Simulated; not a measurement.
## YSe: what symmetry allows forces and stress to be

```yaml
crystal:
  lattice:
    - [-0.04830, 2.91680, 2.91128]
    - [2.92048, -0.05750, 2.92048]
    - [2.91128, 2.91680, -0.04830]
  atoms:
    - { symbol: Y, position: [0.06149, 0.00000, 0.93851] }
    - { symbol: Se, position: [0.43851, 0.50000, 0.56149] }
```

All numbers below come from DFT PBE, scalar-relativistic, plane waves, PAW.

Settings: cutoff 420 eV, Γ-centred mesh 12×12×12 on the computed 2-atom cell, Gaussian smearing of 0.10 eV; no spin polarisation.

This distorted cell has space group C2, with 2 operations.

Task: Without a calculation: in which directions can each atom feel a force?

Result: A force must be left unchanged by every operation that keeps its atom in place, so it lies in the space that those operations leave fixed. Atoms that the group maps onto each other feel forces of one size.
```csv
atom,site symmetry,operations at the site,equivalent to atom,allowed force (Cartesian)
Y1,2,2,1,"along (-0.71, 0.00, 0.71)"
Se2,2,2,2,"along (-0.71, 0.00, 0.71)"
```

That leaves 2 independent force components of 6, tied by 1 condition that the forces sum to zero, so 1 remains. A relaxation in this cell that keeps the symmetry moves the atoms in these directions alone.

Task: And the stress tensor?

Result: It must be invariant under the point group, which leaves 4 independent components: xx = zz, yz = xy.

Task: Do the computed values obey this?

Result: Yes. Forces (eV/Å):
```
Y1   1.943  0.000 -1.943
Se2 -1.942  0.000  1.942
```

Stress (GPa, compression positive, xx yy zz yz xz xy): 7.37 -4.79 7.37 0.08 3.23 0.08. The program imposes the same operations on density, forces and stress, so this confirms the analysis and is no independent test of the calculation.

Spin polarisation was left out, and a magnetic state may lie lower.

Run time: the PBE single point behind this (2 atoms in its input) took 71 s of wall time on one thread (processor not recorded). Launch command: `dft run input.yaml --threads 1 --pin off --max-ram 1331MiB --backend cpu --events-out ev --progress --plain --runs-dir out`. The program was a development build.
